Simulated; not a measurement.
**SCF settings and convergence: Co**

We look at Co: a measured crystal structure (space group P6_3/mmc), with 2 atoms per cell. Source: COD entry 9010967; it may be a high-temperature, high-pressure or metastable form.

```xyz
2
Lattice="2.5074 0.0000 0.0000 -1.2537 2.1715 0.0000 0.0000 0.0000 4.0699" Properties=species:S:1:pos:R:3 pbc="T T T"
Co    0.0000    1.4476    1.0175
Co    1.2537    0.7238    3.0524
```

Site labels below count the atoms in this order, from 1.

Level of theory: DFT, r2SCAN+U, PAW, plane waves, scalar-relativistic (development build ahead of 0.2.0).

```
Hubbard term (Dudarev form) : U − J = 1.3 eV on Co d, on Löwdin-orthonormalised all-electron atomic orbitals
Plane-wave cutoff           : 500 eV
k-point mesh                : 14×14×8 (Γ-centred)
Occupations                 : Fermi–Dirac smearing, 0.1 eV
Valence electrons           : 34
Spin                        : collinear, starting moments Co1 3.00, Co2 3.00 μB
```

The total moment includes the space between the atomic spheres.

The starting density is a sum of atomic densities. β is the mixing step of the charge; the magnetisation has a step of its own, which the program sets unless it is named.

A static U favours moments and orbital order; the result depends on U and need not be the measured state. Only one magnetic start was run, with no search, so the state need not be the lowest. The U is a test value, not one fitted to this metal, and a U on a metal's d shells tends to overstate moments.

Command:
```sh
dft run input.yaml --threads 2 --pin off --max-ram 5120MiB --backend cpu --events-out ev --progress --plain --runs-dir out
```

Machine: 2 threads of Intel(R) Xeon(R) 6975P-C (Granite Rapids), on a shared host.

One run per row. The search for lower states is off throughout, and rows that name a mixer don't switch to direct minimisation unless they say so. “A, then B” is a new run with the settings A changed by B. Counts include iterations that the program adds to test a close or to solve more bands, and some failed runs stop two short of their limit.

```tsv
settings	iteration limit	outcome	wall time (s)	result against the default run
default SCF settings	default	converged in 15 iterations	8.2	reference
k-point mesh 7x7x4	100	converged in 15 iterations	2.3	free energy shifted by -6.0 meV/atom, pressure -6.8 GPa against -7.7
MSR1 mixing, preconditioner none	100	converged in 11 iterations	5.3	the same free energy
MSR1 mixing, preconditioner Kerker	100	converged in 11 iterations	5.9	the same free energy
MSR1 mixing, preconditioner Resta	100	converged in 11 iterations	5.7	the same free energy, Resta's filter was dropped, as the levels read as a metal's, so the mixing went unfiltered
Fermi–Dirac width 0.001 eV, no switch to direct minimisation	100	converged in 16 iterations	7.8	free energy shifted by +12.6 meV/atom, zero-width estimate shifted by -0.6 meV/atom, pressure -8.2 GPa against -7.7
negative β	default	input refused	0.02	invalid value for `scf.mixing.beta`: must be finite and in (0, 1]; got -0.3
Broyden, β 0.1, history 4, no preconditioner	100	converged in 31 iterations	12	the same free energy
Anderson, β 0.5, backtracking line search	100	converged in 16 iterations	7.5	the same free energy
iteration limit 10	10	not converged after 10 iterations	4.2	cut off early
iteration limit 10, then iteration limit raised to 200	200	converged in 15 iterations	6.8	the same free energy
Methfessel–Paxton smearing, width 0.15 eV	100	converged in 15 iterations	6.3	free energy shifted by +12.6 meV/atom, zero-width estimate shifted by -0.6 meV/atom, pressure -8.1 GPa against -7.7
```

With the default settings (Broyden mixing, preconditioner none) the run converges, ferromagnetic, site moments Co1 1.96, Co2 1.96 μB, total 3.61 μB per cell, no gap on the k-mesh. At the default threshold and band count the same state takes 11 iterations at best (“MSR1 mixing, preconditioner none”) and 31 at worst (“Broyden, β 0.1, history 4, no preconditioner”). 2 of 12 runs gave no result.
